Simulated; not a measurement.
CsMg3:

```
CELL_PARAMETERS angstrom
3.67755 0.00000 0.00000
0.00000 4.80274 0.00000
0.00000 0.00000 8.43452
ATOMIC_POSITIONS crystal
Cs 0.50000 0.00000 0.13759
Mg 0.50000 0.50000 0.74904
Mg 0.00000 0.50000 0.44918
Mg 0.00000 0.00000 0.66419
```

The cell comes from a database or a generator and needn't be the stable form of this composition.

The cell isn't the ideal one: strained by -2 %.

A run of the program on this cell left the log below. Logs are shortened: lines on timing, memory, paths and dates and some standing lists are left out, and cuts for length are marked.

```text
Warning: RAYON_NUM_THREADS=2 ignored (pool sized by the plan → 2); use --threads N
Engine: dft, aarch64-unknown-linux-gnu
Pseudopotentials: kind: paw
Pseudopotential: Cs, paw, valence charge 9, recommended cutoff 420 eV (normal), Cs.paw
Pseudopotential: Mg, paw, valence charge 10, recommended cutoff 420 eV (normal), Mg.paw
Functional definition: PBE
  parameter kappa = 0.804
  parameter beta = 0.06672455060314922
  exchange = pbe_x(kappa = kappa, mu = beta*pi^2/3)
  correlation = pbe_c(beta = beta)
Crystal: 4 atoms, lattice volume = 148.973 Å³
Basis set: ecut = 420 eV, 2933 PW (Γ), exchange–correlation on 50×72×120 points (8 copies of the dense FFT grid, shifted against one another)
Bands: 24, of which v1, the nominal top of the filled ones, is band 20 counted from 1 (19 counted from 0)
Symmetry: 4 space group operations
Space group: Pmm2 (ITA 25), of the structure as read, at distance tolerance 5.3e-5 Å
k-points: 18 of 75 (time reversal used)
Non-local potential: Cs, projectors of the file, l = 0: 3, l = 1: 2, l = 2: 2, l = 3: 2
Non-local potential: Mg, projectors of the file, l = 0: 3, l = 1: 2, l = 2: 1
PAW form: soft (Blöchl's): semilocal exchange-correlation on the pseudo side does not see the compensation charge
PAW one-centre angular grid: Cs, 194 points (default); XC on 64 Gauss nodes
PAW one-centre angular grid: Mg, 110 points (default); XC on 64 Gauss nodes
Initial density: superposition of atomic densities (neutral atoms: chi_scale 0, normalization atom), corrected by the library's trained network
Initial wavefunctions: pseudopotential atomic-orbital guess
Functional: x = pbe(κ = 0.804, μ = 0.2195149727645171), c = pbe(β = 0.06672455060314922)
SCF iter   1: F=—  HF=-11441.231561 eV  |F-HF|=—  |Δ(HF+E_count)|=         —  Δρ=1.79e-3  dr2=4.71e-2  ethr=1.77e-3  ⟨swp⟩=7.1  Hψ=2094  notcnv=0
preconditioner: auto → Kerker (q_TF=auto, 2.182 Å⁻¹)  [metal: Δε(μ)=0.073 eV  Ē_g=7.369 eV  σ=0.050 eV  W_gap=0.31  n_scr=24 (ndim 8)  ℏωp=11.0 eV  f_vac=0.000  D(μ)=2.90/eV (n_scr^D=16)]
SCF iter   2: F=—  HF=-11441.227909 eV  |F-HF|=—  |Δ(HF+E_count)|=   3.65e-3  Δρ=1.26e-3  dr2=2.40e-2  ethr=1.21e-4  ⟨swp⟩=1.2  Hψ=580  notcnv=0
SCF iter   3: F=—  HF=-11441.224562 eV  |F-HF|=—  |Δ(HF+E_count)|=   3.35e-3  Δρ=6.89e-4  dr2=3.32e-3  ethr=6.16e-5  ⟨swp⟩=1.9  Hψ=468  notcnv=0
SCF iter   4: F=—  HF=-11441.223826 eV  |F-HF|=—  |Δ(HF+E_count)|=   7.36e-4  Δρ=3.21e-4  dr2=3.57e-4  ethr=8.52e-6  ⟨swp⟩=2.1  Hψ=512  notcnv=0
SCF iter   5: F=—  HF=-11441.223763 eV  |F-HF|=—  |Δ(HF+E_count)|=   6.30e-5  Δρ=1.60e-4  dr2=4.08e-5  ethr=9.15e-7  ⟨swp⟩=2.0  Hψ=739  notcnv=0
SCF iter   6: F=—  HF=-11441.223707 eV  |F-HF|=—  |Δ(HF+E_count)|=   5.60e-5  Δρ=5.97e-5  dr2=4.41e-6  ethr=1.05e-7  ⟨swp⟩=2.3  Hψ=741  notcnv=0
SCF iter   7: F=—  HF=-11441.223706 eV  |F-HF|=—  |Δ(HF+E_count)|=   1.62e-6  Δρ=1.00e-5  dr2=2.32e-7  ethr=1.13e-8  ⟨swp⟩=2.0  Hψ=785  notcnv=0
SCF iter   8: F=-11441.223706 eV  HF=-11441.223706 eV  |F-HF|=6.98e-9  |Δ(HF+E_count)|=  9.44e-10  Δρ=2.52e-6  dr2=1.60e-8  ethr=2.56e-10  ⟨swp⟩=10.6  Hψ=3177  notcnv=0
SCF 1 converged in 8 iterations: F = -11441.223706 eV  dr2 = 1.60e-8
  greatest PAW one-centre occupation: 1.000 electrons in one spin orbital (limit 2), on the Mg atom at site 2 (counted from 0), in its partial waves of l = 0
SCF converged after 8 iterations
Free energy (F): -11441.223706 eV
Harris-Foulkes:  -11441.223706 eV  (|F-HF|=6.98e-9)
Internal energy: -11441.200606 eV  (E = F + TS)
E sigma→0 (E₀):  -11441.212156 eV
Entropy (-TS):   -0.023100 eV (-5.775 meV/atom)
Fermi energy:    4.545601 eV
--- Per-component energies (eV) ---
  E_band       = -1178.118652
  E_kinetic    = 364.960278
  E_local      = -6132.007546  (includes V_loc(G=0)·N_el)
  E_nonlocal   = 318.593569
  E_hartree    = 2305.864335
  E_xc         = -257.565201
  E_vxc        = -233.851168  (∫ρ·V_xc dr)
  E_paw        = -5945.255562  (= ΣΔE_a)
  E_vpaw       = -107.542811  (= ΣTr[D̂ρ^β])
  E_aug_tail   = -0.000010  (compensation charges beyond the density's cutoff)
  E_ewald      = -2095.790468
  E_smearing   = -0.023100  (= −TS)
  E_closure    = 0.000000  (closes the sum)
  Σ components = -11441.223706   (vs F -11441.223706, Δ=0.00e0)
--- Forces (eV/Å), atoms counted from 1 ---
  atom   1  Cs     0.00000000    -0.00000000    -0.03590478
  atom   2  Mg     0.00000000     0.00000000     0.04055238
  atom   3  Mg     0.00000000    -0.00000000    -0.11268247
  atom   4  Mg     0.00000000     0.00000000     0.10805526
  max |Σ_I F_I| component: 2.04e-5 eV/Å
--- Stress (GPa, compression-positive) ---
       -0.474355       0.000000      -0.000000
        0.000000       1.408960       0.000000
       -0.000000       0.000000       0.709386
  P = ⅓ Tr σ = 0.5480 GPa (5.480 kbar)
--- Band table (eV; the first three rows and the last of 18) ---
  k-point 0: bands = ["-71.7853", "-71.7301", "-71.7092", "-38.5650", "-38.5388", "-38.5218", "-38.4923", "-38.4919", "-38.4792", "-38.4696", "-38.4633", "-38.4537", "-18.8093", "-5.6453", "-5.5331", "-4.7940", "-1.1457", "2.1508", "3.2643", "4.7373", "5.5293", "6.4098", "6.6571", "7.1370"]
  k-point 1: bands = ["-71.7853", "-71.7301", "-71.7092", "-38.5650", "-38.5388", "-38.5218", "-38.4923", "-38.4919", "-38.4792", "-38.4696", "-38.4633", "-38.4537", "-18.8093", "-5.6505", "-5.5331", "-4.7940", "-1.0372", "1.5445", "4.2047", "4.6469", "5.6769", "5.9355", "6.3465", "7.2013"]
  k-point 2: bands = ["-71.7852", "-71.7300", "-71.7092", "-38.5651", "-38.5382", "-38.5215", "-38.4927", "-38.4921", "-38.4792", "-38.4688", "-38.4636", "-38.4544", "-18.8049", "-5.6415", "-5.6263", "-4.7887", "-0.8814", "2.2545", "3.0115", "3.6876", "5.4456", "6.3552", "6.9148", "8.1993"]
  k-point 17: bands = ["-71.7851", "-71.7299", "-71.7092", "-38.5646", "-38.5380", "-38.5261", "-38.4928", "-38.4916", "-38.4816", "-38.4676", "-38.4653", "-38.4546", "-18.5972", "-6.4226", "-5.5158", "-5.3354", "1.5586", "2.9724", "3.6584", "3.9252", "4.8323", "5.3165", "5.7058", "6.4170"]
```

What input gives this log?

Single point with PBE, no spin polarisation. The files as run (others can give the same):

input.yaml
```yaml
crystal:
  lattice:
    - [3.67755192, 0.0, 0.0]
    - [0.0, 4.80274186, 0.0]
    - [0.0, 0.0, 8.434517]
  atoms:
    - { symbol: Cs, position: [0.5, 0.0, 0.137593] }
    - { symbol: Mg, position: [0.5, 0.5, 0.749038] }
    - { symbol: Mg, position: [0.0, 0.5, 0.44918] }
    - { symbol: Mg, position: [0.0, 0.0, 0.664189] }
hamiltonian:
  xc: pbe
  pseudopotentials: { kind: paw }
kpoints:
  mp_grid: { grid: [5, 5, 3] }
scf:
  occupations: { method: fermi_dirac, width: 0.05 }
output:
  forces: true
  stress: true
  eigenvalues: true
  write_density: true
  write_potential: true
  elf: true
  volumetric_format: npy
```

Potentials or basis: built-in PAW.
Command:
```sh
$ dft run input.yaml --threads 2 --pin off --max-ram 5632MiB --backend cpu --events-out ev --progress --plain --runs-dir out
```

Timing: the PBE single point behind this (4 atoms in its input) took 4.4 s on 2 threads of Arm Neoverse V2, with a peak memory of 0.37 GiB. The host was shared, and the program was a development build.
